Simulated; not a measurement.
## TaS2: the effect of exact exchange

The system is TaS2.

```
CELL_PARAMETERS angstrom
1.66881 0.96349 6.32841
-1.66881 0.96349 6.32841
0.00000 -1.92698 6.32841
ATOMIC_POSITIONS crystal
Ta 0.16675 0.16675 0.16675
S 0.41845 0.41845 0.41845
S 0.58181 0.58181 0.58181
```

Measurements of this composition are mostly on another form, of space group No. 194.

Alike in all runs:

```yaml
Program: an electronic-structure code
Task: single point
Functional: HSE06 form with a typed share of exact exchange
Potentials_or_basis: built-in PAW
Cutoff: "420 eV (not typed: the program's choice for these potentials)"
k_mesh: 5 × 5 × 5
Occupations: fermi-dirac, width 0.05 eV
Spin: no spin polarisation
```

| exact exchange | pressure (GPa) | largest force (eV/Å) |
| --- | --- | --- |
| 0.25 | -1.4 | 0.25 |
| 0.3 | -1.9 | 0.32 |
| 0.4 | ? | ? |
| 0.5 | -3.9 | 0.58 |

Problem. What does the run with exact exchange 0.4 give?

Solution. Pressure -2.9 GPa; largest force 0.45 eV/Å.

Worked out: A straight line through the other rows of the pressure, of slope -10 GPa per unit of exact exchange, gives -2.9 GPa, against the run's -2.9. A straight line through the other rows of the largest force, of slope 1.31 eV/Å per unit of exact exchange, gives 0.45 eV/Å, against the run's 0.45.

Caveats: all runs use coarse meshes; the PAW data sets come from PBE, with cores solved anew for the run's functional, which leaves a small shift of forces and pressure; the thresholds are loose for stress.

Cost: 4 timed runs behind this (inputs of 3 atoms) needed 47 to 62 s of wall time each, on 2 threads of AMD EPYC 7R13 (Zen 3). Launch command: `dft run input.yaml --threads 2 --pin off --max-ram 5632MiB --backend cpu --events-out ev --progress --plain --runs-dir out`. The hosts were shared, and the program was a development build.
